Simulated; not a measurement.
FeAs, several self-consistent solutions

```
Fe As
1.0
     5.43900    0.00000    0.00000
     0.00000    3.37300    0.00000
     0.00000    0.00000    6.02800
Fe As
4 4
Direct
  0.99000 0.75000 0.19000
  0.01000 0.25000 0.81000
  0.51000 0.25000 0.69000
  0.49000 0.75000 0.31000
  0.80000 0.75000 0.58000
  0.20000 0.25000 0.42000
  0.70000 0.25000 0.08000
  0.30000 0.75000 0.92000
```

Computed with plane-wave PAW DFT: PBE, 420 eV cutoff, 5×7×4 Γ-centred mesh, fermi-dirac occupations of width 0.050 eV. The atoms are fixed and numbered as listed; spin is collinear, without spin-orbit coupling.

Different starts of the self-consistent cycle ended in different solutions. Their moments in μB:

```json
{"state": "A", "Fe1": "1.01", "Fe2": "0.80", "Fe3": "1.01", "Fe4": "-1.29", "other atoms together": "-0.07", "size of the net moment a cell": "1.42"}
{"state": "B", "Fe1": "0.76", "Fe2": "0.76", "Fe3": "0.76", "Fe4": "0.76", "other atoms together": "-0.13", "size of the net moment a cell": "2.85"}
{"state": "C", "Fe1": "1.27", "Fe2": "-1.27", "Fe3": "1.27", "Fe4": "-1.27", "other atoms together": "0.00", "size of the net moment a cell": "0.00"}
{"state": "D", "Fe1": "0.00", "Fe2": "0.00", "Fe3": "0.00", "Fe4": "0.00", "other atoms together": "0.00", "size of the net moment a cell": "0.00"}
{"state": "E", "Fe1": "1.09", "Fe2": "-1.09", "Fe3": "-1.09", "Fe4": "1.09", "other atoms together": "0.00", "size of the net moment a cell": "0.00"}
{"state": "F", "Fe1": "1.05", "Fe2": "1.05", "Fe3": "-1.05", "Fe4": "-1.05", "other atoms together": "0.00", "size of the net moment a cell": "0.00"}
```

Site moments are taken in small spheres that don't touch (radius about 0.4 of the atom's shortest bond), so those of the magnetic atoms read low, and they needn't add up to the net moment. State D was run without spin polarisation.

Q: Which state has the lowest energy at zero smearing, and how far up are the others?

A: State C (antiparallel, compensated) comes first by a margin too small to trust; E (antiparallel, compensated) lies 4.3 meV above it, F (antiparallel, compensated) lies 6.7 meV above it, A (antiparallel, not compensated) lies 8.3 meV above it, B (parallel moments) lies 19.1 meV above it, D (without moments) lies 46 meV above it, all counted an atom of the cell. The two lowest differ by only 8.5 meV for each atom with a column above, which mesh or functional could overturn.

Q: How much does the cell gain by forming moments?

A: 46 meV an atom of the cell, or 91 meV for each Fe atom, against state D, which has none. In a metal like this the level decides whether moments form at all, so this is no ordering energy.

Of 5 runs begun from atoms with typed moments, each in a different pattern, 1 ended in state C: one start isn't enough to call a state the ground state.

The cell is that of a Crystallography Open Database entry, unchanged.

Caveats: only orders that fit this cell and collinear spins were tried, so the true order may need a larger cell or canted moments; atoms and cell are not relaxed, and each state would relax in its own way; the k mesh is coarse, so differences of a few meV are uncertain where a state is a metal; one start a pattern, so a lower state of the same pattern may exist; the atoms stand off equilibrium, with forces up to 0.8 eV/Å.
